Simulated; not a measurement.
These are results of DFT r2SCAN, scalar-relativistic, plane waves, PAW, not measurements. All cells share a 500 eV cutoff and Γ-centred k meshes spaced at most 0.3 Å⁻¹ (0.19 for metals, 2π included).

These are static lattice energies at zero pressure. Larger cells and other orderings weren't all tried, so the list isn't exhaustive. For metals, differences of a few meV/atom aren't resolved. No run is spin-polarised.

**Question.** Which is lower for InAs, the rock salt or the zinc blende structure, and by how much?

**Answer.** The zinc blende structure, by 242 meV/atom. It takes 28.5 Å³/atom against 23.0.

**Question.** Which is lower for InAs, the rock salt or the NaTl (B32) structure, and by how much?

**Answer.** The rock salt structure, by 452 meV/atom. It takes 23.0 Å³/atom against 22.5.

**Question.** Which is lower for InAs, the NaTl (B32) or the wurtzite structure, and by how much?

**Answer.** The wurtzite structure, by 687 meV/atom. It takes 28.5 Å³/atom against 22.5.

Cost: 10 of the runs behind this (r2SCAN cell relaxation; inputs of 2 to 4 atoms) took 8.9 s to 11 min of wall time each (median 1.7 min), on one thread of various AMD EPYC, Arm Neoverse and Intel Xeon processors (where recorded). Some hosts were shared with other jobs. The program was a development build.
